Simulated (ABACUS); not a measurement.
**LaC2: equation of state with PBE**

The system is LaC2.

```
La C
1.0
    -1.96700    1.96700    3.28600
     1.96700   -1.96700    3.28600
     1.96700    1.96700   -3.28600
La C
1 2
Direct
  0.00000 0.00000 0.00000
  0.59700 0.59700 0.00000
  0.40300 0.40300 0.00000
```

* Program: ABACUS 3.10.1
* Task: equation of state
* Functional: PBE
* Potentials or basis: PseudoDojo NC SR 0.4.1 PBE standard
* Cutoff: 1510 eV
* Density cutoff: 6041 eV
* Basis: plane waves
* k mesh: 10 × 10 × 10
* Occupations: fermi-dirac, width 0.05 eV
* Spin: no spin polarisation

- Equilibrium volume: 17.25 Å³/atom
- Bulk modulus at fixed shape and positions: 119 GPa
- Pressure derivative of the bulk modulus: 4.1

Energy against volume, from the lowest point:
| volume (Å³/atom) | energy (meV/atom) |
| --- | --- |
| 15.935 | 42.51 |
| 16.274 | 22.60 |
| 16.613 | 9.29 |
| 16.952 | 1.94 |
| 17.291 | 0.00 |
| 17.630 | 2.94 |
| 17.969 | 10.31 |

All runs of the series together: 8.6 min on 4 threads of Intel(R) Xeon(R) 6975P-C (Granite Rapids) (shared host).

Caveat: the cell was scaled at fixed shape and fractional positions, which overstates the stiffness of a crystal with free parameters, most of all of layers and chains. The run has no spin-orbit coupling, so splittings on La are missing.
